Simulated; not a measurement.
## NbW: the effect of functional

NbW:

```xyz
2
Lattice="1.5956 -2.2429 0.0000 1.5956 2.2429 0.0000 0.0000 0.0000 4.5363" Properties=species:S:1:pos:R:3 pbc="T T T"
W     1.5956    0.0000    2.2682
Nb    0.0000    0.0000    0.0000
```

The cell comes from a database or a generator and needn't be the stable form of this composition.

The cell isn't the ideal one: volume scaled by 0.96.

Alike in all runs:

| Property | Result |
| --- | --- |
| Program | unnamed code |
| Task | single point |
| Potentials or basis | built-in PAW |
| k mesh | 10 × 10 × 6 |
| Occupations | fermi-dirac, width 0.05 eV |
| Spin | no spin polarisation |

```csv
functional,cutoff,pressure (GPa)
LDA,420 eV (not typed: the program's choice for these potentials),?
PBEsol,420 eV (not typed: the program's choice for these potentials),3.1
r2SCAN,500 eV (not typed: the program's choice for these potentials),8.2
```

What does the run with functional LDA give?

Pressure -1.9 GPa.

Caveats: the PAW data sets come from PBE, with cores solved anew for the run's functional, which leaves a small shift of forces and pressure.

Wall-clock times with 2 atoms in the input: PBEsol single point, 3.5 s; LDA single point, 4.1 s; r2SCAN single point, 8.3 s. They ran on one thread of Intel Xeon at 2.3 GHz. This isn't a like-for-like benchmark. The hosts were shared with other jobs. The program was a development build.
